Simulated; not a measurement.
# BaFeO3 (Pm-3m): settings compared, part 2 of 2

Earlier steps stand in the parts before.

## Step 3: Band structure, LDA, collinear spin, ferromagnetic start

input.yaml reads:

```yaml
crystal:
  lattice:
    - [4.02, 0.0, 0.0]
    - [0.0, 4.02, 0.0]
    - [0.0, 0.0, 4.02]
  atoms:
    - { symbol: Ba, position: [0.0, 0.0, 0.0] }
    - { symbol: Fe, position: [0.5, 0.5, 0.5], spin: 3.0 }
    - { symbol: O, position: [0.5, 0.0, 0.5] }
    - { symbol: O, position: [0.0, 0.5, 0.5] }
    - { symbol: O, position: [0.5, 0.5, 0.0] }
hamiltonian:
  xc: lda
  pseudopotentials: { kind: paw }
magnetization:
  spin_polarized: true
kpoints:
  mp_grid: { grid: [7, 7, 7] }
  band_path:
    path:
      - [[0.0, 0.0, 0.0], [0.0, 0.5, 0.0], [0.5, 0.5, 0.0], [0.0, 0.0, 0.0], [0.5, 0.5, 0.5], [0.0, 0.5, 0.0]]
      - [[0.5, 0.5, 0.0], [0.5, 0.5, 0.5]]
    npoints: 14
scf:
  occupations: { method: fermi_dirac, width: 0.05 }
  n_extra_bands: 12
output:
  forces: true
  stress: true
  eigenvalues: true
  fatbands: true
```

Potentials or basis: built-in PAW.

Run with:

```
dft run input.yaml --threads 2 --pin off --max-ram 5632MiB --backend cpu --events-out ev --progress --plain --runs-dir out
```

The program printed:

```text
Warning: RAYON_NUM_THREADS=2 ignored (pool sized by the plan → 2); use --threads N
scf.n_extra_bands = 12 over 22 filled bands (N_el = 44.0): the run solves 34 bands
Engine: dft, x86_64-unknown-linux-gnu
Pseudopotentials: kind: paw
Pseudopotential: Ba, paw, valence charge 10, recommended cutoff 420 eV (normal), Ba.paw
Pseudopotential: Fe, paw, valence charge 16, recommended cutoff 420 eV (normal), Fe.paw
Pseudopotential: O, paw, valence charge 6, recommended cutoff 420 eV (normal), O.paw
Functional definition: SPW92
  exchange = slater_x
  correlation = pw_c
Crystal: 5 atoms, lattice volume = 64.965 Å³
Basis set: ecut = 420 eV, 1309 PW (Γ)
Bands: 34, of which v1, the nominal top of the filled ones, is band 22 counted from 1 (21 counted from 0)
Symmetry: 48 space group operations
Space group: Pm-3m (ITA 221), of the structure as read, at distance tolerance 4.0e-5 Å
Magnetic group: BNS 221.92 (UNI 1594), of the structure as read, at distance tolerance 4.0e-5 Å
k-points: 20 of 343
Non-local potential: Ba, projectors of the file, l = 0: 3, l = 1: 2, l = 2: 2, l = 3: 2
[... 51 lines left out ...]
  E_hartree    = 1716.837845
  E_xc         = -499.010183
  E_vxc        = -563.798321  (∫ρ·V_xc dr)
  E_paw        = -6799.356464  (= ΣΔE_a)
  E_vpaw       = -438.395742  (= ΣTr[D̂ρ^β])
  E_aug_tail   = 0.007771  (compensation charges beyond the density's cutoff)
  E_ewald      = -3517.373015
  E_core_change = 0.974816  (= ΣΔE_core)
  E_smearing   = -0.005917  (= −TS)
  E_closure    = 0.000000  (closes the sum)
  Σ components = -11867.482745   (vs F -11867.482745, Δ=0.00e0)
--- Forces (eV/Å), atoms counted from 1 ---
  atom   1  Ba     0.00000000     0.00000000     0.00000000
  atom   2  Fe     0.00000000     0.00000000     0.00000000
  atom   3  O      0.00000000    -0.00000000     0.00000000
  atom   4  O      0.00000000    -0.00000000    -0.00000000
  atom   5  O      0.00000000    -0.00000000     0.00000000
  max |Σ_I F_I| component: 1.64e-28 eV/Å
--- Stress (GPa, compression-positive) ---
      -17.304589      -0.000000       0.000000
        0.000000     -17.304589      -0.000000
        0.000000      -0.000000     -17.304589
  P = ⅓ Tr σ = -17.3046 GPa (-173.046 kbar)
--- Band table (eV; the first three rows and the last of 40) ---
  k-point 0 ↑: bands = ["-79.4890", "-45.8402", "-45.8402", "-45.8402", "-15.1593", "-7.6949", "-6.6595", "-6.6595", "-0.3305", "-0.3305", "-0.3305", "6.0549", "6.0549", "6.0549", "6.4041", "6.4041", "6.4041", "7.4171", "7.4171", "8.0537", "8.0537", "8.0537", "8.9444", "8.9444", "8.9444", "14.5044", "14.5044", "15.7614", "17.5542", "17.5542", "17.5542", "19.6760", "20.5622", "20.8341"]
  k-point 1 ↑: bands = ["-79.4890", "-45.8404", "-45.8402", "-45.8402", "-15.1383", "-7.6977", "-6.7027", "-6.6536", "-0.2932", "-0.2932", "-0.2477", "5.4221", "6.0000", "6.0000", "6.2827", "6.2827", "6.4073", "7.4173", "7.6725", "7.9052", "8.1307", "8.1307", "8.9189", "8.9189", "9.0113", "14.8401", "14.8786", "16.2300", "17.5966", "17.8255", "17.8255", "19.8384", "20.4954", "20.8313"]
  k-point 2 ↑: bands = ["-79.4890", "-45.8408", "-45.8402", "-45.8402", "-15.0904", "-7.7324", "-6.7626", "-6.6401", "-0.2062", "-0.2062", "-0.0664", "4.5374", "5.8741", "5.8741", "6.0341", "6.0341", "6.4147", "7.4174", "7.5117", "7.6041", "8.2325", "8.2325", "8.9234", "8.9234", "9.4026", "15.6153", "15.8135", "17.4532", "17.7010", "18.4410", "18.4410", "19.7897", "20.3328", "20.6762"]
  k-point 19 ↓: bands = ["-75.9494", "-42.4140", "-42.4140", "-42.4140", "-14.8929", "-6.5821", "-6.4807", "-6.4807", "-0.8931", "-0.8931", "-0.7873", "3.8533", "5.4644", "5.4644", "6.8635", "7.0247", "7.0247", "9.3738", "9.3738", "9.4558", "11.0884", "11.1063", "11.1063", "13.4604", "13.4604", "16.3984", "16.4367", "16.4367", "19.3619", "19.3619", "20.0956", "20.3698", "20.4899", "20.4899"]
```

Run time: 5.6 s. Hardware: 2 threads of Intel Xeon 6975P-C (Granite Rapids), shared host; peak memory 0.48 GiB.

What came out:

- Free energy: -11867.4827 eV
- Pressure: -17.3 GPa
- Band gap on the k mesh: none (metal or under the smearing width)
- Net moment: 3.83 μB per cell
- Absolute moment: 3.86 μB per cell
- Site moments: Ba +0.01; Fe +2.91; O +0.20 μB

Levels at the corners of the path, in eV from the Fermi level:
Spin up:
```tsv
point	band 20	band 21	band 22	band 23	band 24	band 25	band 26	band 27	band 28	band 29
Γ	-1.66	-1.66	-1.66	-0.77	-0.77	-0.77	4.79	4.79	6.05	7.84
X	-2.29	-1.46	-1.46	-0.72	-0.72	0.05	6.68	7.24	8.10	9.31
M	-1.38	-1.29	-1.12	-1.12	-0.67	2.08	7.49	7.81	9.40	9.40
Γ	-1.66	-1.66	-1.66	-0.77	-0.77	-0.77	4.79	4.79	6.05	7.84
R	-0.63	-0.60	-0.60	-0.60	2.08	2.08	6.31	6.31	6.31	10.14
X	-2.29	-1.46	-1.46	-0.72	-0.72	0.05	6.68	7.24	8.10	9.31
M	-1.38	-1.29	-1.12	-1.12	-0.67	2.08	7.49	7.81	9.40	9.40
R	-0.63	-0.60	-0.60	-0.60	2.08	2.08	6.31	6.31	6.31	10.14
```
Spin down:
```csv
point,band 17,band 18,band 19,band 20,band 21,band 22,band 23,band 24
Γ,-1.27,-0.42,-0.42,-0.42,-0.35,-0.35,-0.35,0.58
X,-2.16,-2.02,-1.12,-1.12,-0.31,0.58,1.09,1.09
M,-2.91,-1.06,-1.06,-0.25,1.00,1.00,1.13,1.23
Γ,-1.27,-0.42,-0.42,-0.42,-0.35,-0.35,-0.35,0.58
R,-2.68,-0.20,-0.20,-0.20,1.45,1.45,1.45,3.92
X,-2.16,-2.02,-1.12,-1.12,-0.31,0.58,1.09,1.09
M,-2.91,-1.06,-1.06,-0.25,1.00,1.00,1.13,1.23
R,-2.68,-0.20,-0.20,-0.20,1.45,1.45,1.45,3.92
```

Caveat: so large a pressure means that the cell lies far from this level's equilibrium, or that cutoff or potentials fall short; the pressure holds a Pulay correction of +0.8 GPa for the finite cutoff; spin-orbit coupling is left out, which moves the levels of the heavy elements; a cell with one magnetic atom can't hold antiferromagnetic order, which such compounds often take; semilocal functionals often make such compounds metallic where correlation or magnetic order opens a gap, which also shifts bond lengths; the PAW data sets come from PBE, with cores solved anew for the run's functional, which leaves a small shift of forces and pressure. With open d or f shells a metallic result of LDA can be an artefact of self-interaction; +U or a hybrid may open a gap.

## Step 4: Band structure, BLYP, collinear spin, ferromagnetic start

Changes to input.yaml since step 3:

```diff
@@ -12,3 +12,3 @@
 hamiltonian:
-  xc: lda
+  xc: blyp
   pseudopotentials: { kind: paw }
@@ -31 +31,5 @@
   fatbands: true
+  write_density: true
+  write_potential: true
+  elf: true
+  volumetric_format: npy
```

Run with:

```
dft run input.yaml --threads 2 --pin off --max-ram 5632MiB --backend cpu --events-out ev --progress --plain --runs-dir out
```

Wall time 8 s (2 threads of Intel Xeon Platinum 8488C (Sapphire Rapids), shared host); peak memory 0.48 GiB.

The run converged. Its results:

- Free energy: -12167.0574 eV
- Pressure: -0.6 GPa
- Band gap on the k mesh: none (metal or under the smearing width)
- Net moment: 3.84 μB per cell
- Absolute moment: 3.89 μB per cell
- Site moments: Ba +0.01; Fe +2.96; O +0.19 μB

Levels at the corners of the path, in eV from the Fermi level:
Spin up:
| point | band 22 | band 23 | band 24 | band 25 | band 26 | band 27 |
| --- | --- | --- | --- | --- | --- | --- |
| Γ | -1.71 | -0.82 | -0.82 | -0.82 | 5.07 | 5.07 |
| X | -1.46 | -0.86 | -0.86 | 0.04 | 6.86 | 7.44 |
| M | -1.25 | -1.25 | -0.77 | 2.06 | 7.62 | 7.93 |
| Γ | -1.71 | -0.82 | -0.82 | -0.82 | 5.07 | 5.07 |
| R | -0.73 | -0.73 | 2.07 | 2.07 | 6.54 | 6.54 |
| X | -1.46 | -0.86 | -0.86 | 0.04 | 6.86 | 7.44 |
| M | -1.25 | -1.25 | -0.77 | 2.06 | 7.62 | 7.93 |
| R | -0.73 | -0.73 | 2.07 | 2.07 | 6.54 | 6.54 |
Spin down:
```tsv
point	band 16	band 17	band 18	band 19	band 20	band 21	band 22	band 23	band 24	band 25
Γ	-1.29	-1.29	-0.48	-0.48	-0.48	-0.31	-0.31	-0.31	0.53	0.53
X	-2.19	-2.12	-1.98	-1.16	-1.16	-0.27	0.53	1.06	1.06	2.16
M	-2.86	-2.86	-1.10	-1.10	-0.31	0.97	0.97	1.13	1.19	3.84
Γ	-1.29	-1.29	-0.48	-0.48	-0.48	-0.31	-0.31	-0.31	0.53	0.53
R	-2.70	-2.70	-0.26	-0.26	-0.26	1.42	1.42	1.42	3.84	3.84
X	-2.19	-2.12	-1.98	-1.16	-1.16	-0.27	0.53	1.06	1.06	2.16
M	-2.86	-2.86	-1.10	-1.10	-0.31	0.97	0.97	1.13	1.19	3.84
R	-2.70	-2.70	-0.26	-0.26	-0.26	1.42	1.42	1.42	3.84	3.84
```

Caveat: the pressure holds a Pulay correction of +0.6 GPa for the finite cutoff; spin-orbit coupling is left out, which moves the levels of the heavy elements; a cell with one magnetic atom can't hold antiferromagnetic order, which such compounds often take; semilocal functionals often make such compounds metallic where correlation or magnetic order opens a gap, which also shifts bond lengths; the PAW data sets come from PBE, with cores solved anew for the run's functional, which leaves a small shift of forces and pressure.

## Step 5: Summary

```csv
level,spin,k mesh,gap on the mesh (eV),pressure (GPa),moment (μB)
PBE,"non-collinear, ferromagnetic start, SOC",5 × 5 × 5,none,-6.2,3.75
LDA,"collinear, ferromagnetic start",7 × 7 × 7,none,-17.3,3.83
BLYP,"collinear, ferromagnetic start",7 × 7 × 7,none,-0.6,3.84
```

Alike in all rows: task band structure; potentials or basis built-in PAW; cell as given; cutoff (eV) 420; smearing fermi-dirac 0.05 eV.

The pressure there spans -17.3 GPa (LDA) to -0.6 GPa (BLYP); a positive pressure means that this level wants a larger cell, a negative one a smaller.

Caveats: a cell with one magnetic atom can't hold antiferromagnetic order, which such compounds often take; semilocal functionals often make such compounds metallic where correlation or magnetic order opens a gap, which also shifts bond lengths; spin-orbit coupling is left out, which moves the levels of the heavy elements (some runs); the PAW data sets come from PBE, with cores solved anew for the run's functional, which leaves a small shift of forces and pressure (some runs); the thresholds are loose for stress (some runs); so large a pressure means that the cell lies far from this level's equilibrium, or that cutoff or potentials fall short (some runs).

Total energies depend on the potentials used, so only differences within one code and one set of settings carry meaning.
